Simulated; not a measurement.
**Zone-centre phonons of GaSe: input and output**

The calculation used DFT PBEsol, scalar-relativistic, plane waves, PAW.

Launched with:
```bash
dft run input.yaml --threads 2 --pin off --max-ram 7168MiB --backend cpu --events-out ev --progress --plain --runs-dir out
```

Input (bare energies are in eV):
```yaml
crystal:
  lattice:
    - [3.7471515776, 0.0, 0.0]
    - [-1.8735757888, 3.245128458, 0.0]
    - [0.0, 0.0, 16.3378208622]
  atoms:
    - { symbol: Ga, position: [0.3333333333, 0.6666666667, 0.4255625491] }
    - { symbol: Ga, position: [0.3333333333, 0.6666666667, 0.5744374509] }
    - { symbol: Ga, position: [0.0, 0.0, 0.0744292738] }
    - { symbol: Ga, position: [0.0, 0.0, 0.9255707262] }
    - { symbol: Se, position: [0.6666666667, 0.3333333333, 0.1461507981] }
    - { symbol: Se, position: [0.6666666667, 0.3333333333, 0.8538492019] }
    - { symbol: Se, position: [0.0, 0.0, 0.3538521066] }
    - { symbol: Se, position: [0.0, 0.0, 0.6461478934] }
basis:
  ecutwfc: 420
kpoints:
  mp_grid: { grid: [12, 12, 2] }
hamiltonian:
  xc: pbesol
scf:
  occupations: { method: fixed }
output:
  eigenvalues: true
phonons:
  method: dfpt
  dielectric: true
  rigid_motions: translations
  eigenvectors: true
```

The end of the output:
```
--- Phonons (Γ-DFPT): 8 representative perturbations + reference, on 86 of 288 k-points (Σ response iterations 29) ---
  k mesh reduced under 2 symmetry operations, with k and −k counted as one. Each operation leaves every solved perturbation unchanged. A smaller set is not considered because the run solves the response ...
  ASR residual: 1.033e-4 → 0.000e0 eV/Å²; symmetrization residual: 1.090e-4 eV/Å²
  ASR residual per site (eV/Å²): 1.03e-4 1.03e-4 8.17e-5 8.17e-5 2.63e-5 2.63e-5 7.00e-5 7.00e-5
  Γ frequencies (cm⁻¹): 0.00 0.00 0.00 12.88 12.88 21.29 53.90 53.90 54.83 54.83 125.42 127.24 203.63 203.63 204.40 204.40 209.20 209.20 209.87 209.87 235.97 242.24 303.70 303.95
  ε∞ (high-frequency dielectric tensor):
        8.256757    -0.000000     0.000000
       -0.000000     8.256757     0.000000
        0.000000     0.000000     6.164159
  ε⁰ (static dielectric tensor: ions relaxed, cell fixed):
       11.249516     0.000000    -0.000000
        0.000000    11.249516    -0.000000
       -0.000000    -0.000000     6.491374
  ε⁰ − ε∞ (ionic part):
        2.992758     0.000000    -0.000000
        0.000000     2.992758    -0.000000
       -0.000000    -0.000000     0.327216
  softest optical mode at Γ: 12.88 cm⁻¹; the repairs (sum rule, projections) moved no ω² at Γ by more than (3.26 cm⁻¹)²
  Born effective charges Z* (e; rows j = field, columns β = displacement):
    site 0:
         2.21628   -0.00000   -0.00000
        -0.00000    2.21628    0.00000
         0.00000    0.00000    0.82298
    site 1:
         2.21628   -0.00000    0.00000
        -0.00000    2.21628   -0.00000
        -0.00000   -0.00000    0.82298
    site 2:
         2.20430   -0.00000    0.00000
         0.00000    2.20430    0.00000
        -0.00000   -0.00000    0.82053
    site 3:
         2.20430   -0.00000   -0.00000
        -0.00000    2.20430   -0.00000
         0.00000    0.00000    0.82053
    site 4:
        -2.21265    0.00000   -0.00000
        -0.00000   -2.21265   -0.00000
        -0.00000    0.00000   -0.83243
    site 5:
        -2.21265   -0.00000    0.00000
        -0.00000   -2.21265    0.00000
         0.00000   -0.00000   -0.83243
    site 6:
        -2.20794    0.00000   -0.00000
         0.00000   -2.20794    0.00000
         0.00000   -0.00000   -0.81108
    site 7:
        -2.20794    0.00000    0.00000
         0.00000   -2.20794   -0.00000
         0.00000    0.00000   -0.81108
  Z* charge neutrality: 2.722e-2 e pre-enforcement
  solved inside a basis spanned on kpoints, on 14×14×4 k-points, its susceptibility summed on 24×24×6: ε∞ is read to err by 4.7e-2, Z* by 2.6e-2 e (field_mesh: kpoints solves on kpoints); Z* is corrected for ...
  optical modes at Γ without the LO–TO term, one row a degenerate level:
      ω (cm⁻¹) modes IR ((D/Å)²/amu)
         12.88      2             0.0003
         21.29      1             0.0001
         53.90      2             0.0000
         54.83      2             0.0000
        125.42      1             0.0000
        127.24      1             0.0000
        203.63      2             0.0000
        204.40      2             0.0000
        209.20      2            20.1274
        209.87      2             4.2225
        235.97      1             1.6813
        242.24      1             0.0016
        303.70      1             0.0000
        303.95      1             0.0000
  optical modes at Γ + LO–TO along q̂ = [1.0000, 0.0000, 0.0000]:
      ω (cm⁻¹) modes IR ((D/Å)²/amu)
         12.88      1             0.0001
         12.88      1             0.0001
         21.29      1             0.0001
         53.90      2             0.0000
         54.83      2             0.0000
        125.42      1             0.0000
        127.24      1             0.0000
        203.63      2             0.0000
        204.40      2             0.0000
        209.20      1            10.0637
        209.76      1             0.0006
        209.87      1             2.1112
        235.97      1             1.6813
        242.24      1             0.0016
        244.22      1            12.1745
        303.70      1             0.0000
        303.95      1             0.0000
  optical modes at Γ + LO–TO along q̂ = [0.0000, 1.0000, 0.0000]:
      ω (cm⁻¹) modes IR ((D/Å)²/amu)
         12.88      1             0.0001
         12.88      1             0.0001
         21.29      1             0.0001
         53.90      2             0.0000
         54.83      2             0.0000
        125.42      1             0.0000
        127.24      1             0.0000
        203.63      2             0.0000
        204.40      2             0.0000
        209.20      1            10.0637
        209.76      1             0.0006
        209.87      1             2.1112
        235.97      1             1.6813
        242.24      1             0.0016
        244.22      1            12.1745
        303.70      1             0.0000
        303.95      1             0.0000
  optical modes at Γ + LO–TO along q̂ = [0.0000, 0.0000, 1.0000]:
      ω (cm⁻¹) modes IR ((D/Å)²/amu)
         12.88      2             0.0003
         21.30      1             0.0001
         53.90      2             0.0000
         54.83      2             0.0000
        125.42      1             0.0000
        127.24      1             0.0000
        203.63      2             0.0000
        204.40      2             0.0000
        209.20      2            20.1274
        209.87      2             4.2225
        241.97      1             1.1069
        242.37      1             0.5760
        303.70      1             0.0000
        303.95      1             0.0000
```

Time: 43 min on 2 threads of Arm Neoverse N1, on a shared host, peak memory 4.4 GiB.

The crystal is built of layers and no dispersion correction was added, so the binding between them is poorly described, and with it their spacing and whatever depends on it. The run warned that the force constants aren't converged on this k mesh, so the frequencies and all that is formed from them are rough.